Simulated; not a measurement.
A run of the program is set up as follows.

Contents of input.yaml:

```yaml
crystal:
  lattice:
    - [0.0, 2.3495, 2.25552]
    - [2.3495, 0.0, 2.25552]
    - [2.3495, 2.3495, 0.0]
  atoms:
    - { symbol: Cd, position: [0.0, 0.0, 0.0] }
    - { symbol: O, position: [0.5, 0.5, 0.5] }
hamiltonian:
  xc: pbe
  pseudopotentials: { kind: paw }
kpoints:
  mp_grid: { grid: [10, 10, 10] }
scf:
  occupations: { method: fermi_dirac, width: 0.05 }
output:
  forces: true
  stress: true
  eigenvalues: true
  write_density: true
  write_potential: true
  elf: true
  volumetric_format: npy
```

Potentials or basis: built-in PAW.

The run is started by

```console
$ dft run input.yaml --threads 2 --pin off --max-ram 5632MiB --backend cpu --events-out ev --progress --plain --runs-dir out
```

(1) Predict the band gap on the k mesh.

(2) Estimate the pressure.

## Answers

(1) none (metal or under the smearing width).

(2) 13.5 GPa.

Caveat: the pressure holds a Pulay correction of +0.5 GPa for the finite cutoff.

Cost: the PBE single point behind this (2 atoms in its input) took 2.2 s on 2 threads of AMD EPYC 7R32 (Zen 2), with a peak memory of 0.39 GiB. The host was shared with other jobs. The program was a development build.
